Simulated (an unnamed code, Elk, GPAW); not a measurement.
One calculation of HfN, 3 ways

```
Hf N
1.0
     0.00000    2.45482    2.45482
     2.45482    0.00000    2.45482
     2.45482    2.45482    0.00000
Hf N
1 1
Cartesian
  0.0000 0.0000 0.0000
  1.2274 1.2274 1.2274
```

The cell comes from a database or a generator and needn't be the stable form of this composition.

Alike in all runs: task equation of state; functional LDA; k mesh 9 × 9 × 9; occupations fermi-dirac, width 0.05 eV; no spin polarisation; no spin-orbit coupling. LDA stands for any of its common fits.

| program and potentials | plane-wave cutoff (eV) | notes | equilibrium volume (Å³/atom) | bulk modulus (GPa) |
| --- | --- | --- | --- | --- |
| Elk, all-electron APW+lo, large basis | - | - | 14.08 | 215.6 |
| unnamed code, all-electron LAPW, scalar-relativistic | - | - | 14.08 | 215.6 |
| GPAW, the program's PAW data sets (release 1.2.1) made for this functional | 800 | - | 14.11 | 217.8 |

The equilibrium volume spans 14.08 (Elk, all-electron APW+lo, large basis) to 14.11 Å³/atom (GPAW, the program's PAW data sets (release 1.2.1) made for this functional), with all-electron results at 14.08. The bulk modulus spans 215.6 (unnamed code, all-electron LAPW, scalar-relativistic) to 217.8 GPa (GPAW, the program's PAW data sets (release 1.2.1) made for this functional), with all-electron results at 215.6.

Differences between rows come from potentials, basis sets and numerical settings, since the functional is the same but for its coding. Runs on potential files found faulty are left out.

The atomic positions describe zinc-blende HfN, with each atom tetrahedrally coordinated, whereas the familiar mononitride has the rock-salt structure with octahedral coordination. The volume of about 14.08 Å³/atom and the bulk modulus of 215.6 GPa therefore belong to a more open network and shouldn't be read as properties of the ordinary hard nitride, which is denser and stiffer. Resistance to compression comes mainly from Hf 5d–N 2p covalent bonding with a strong ionic component; fewer bonds per atom and a lower bond density make the tetrahedral form softer, even though its individual bonds are shorter.

The two all-electron results coincide to the printed precision, and GPAW stays close to them. Its slightly larger volume comes with a higher bulk modulus, opposite to the usual softening on expansion, so the offset probably reflects a small difference in the curvature of the energy curve as well as a shift of its minimum. Resistance to uniform compression doesn't establish stability against shear or phonon distortions.

Wall times with 2 atoms in the input: LDA equation of state in the unnamed code, 2.8 min on one thread of Arm Neoverse V1. Time covers all that its run computed. The hosts were shared with other jobs. The unnamed code was a development build.
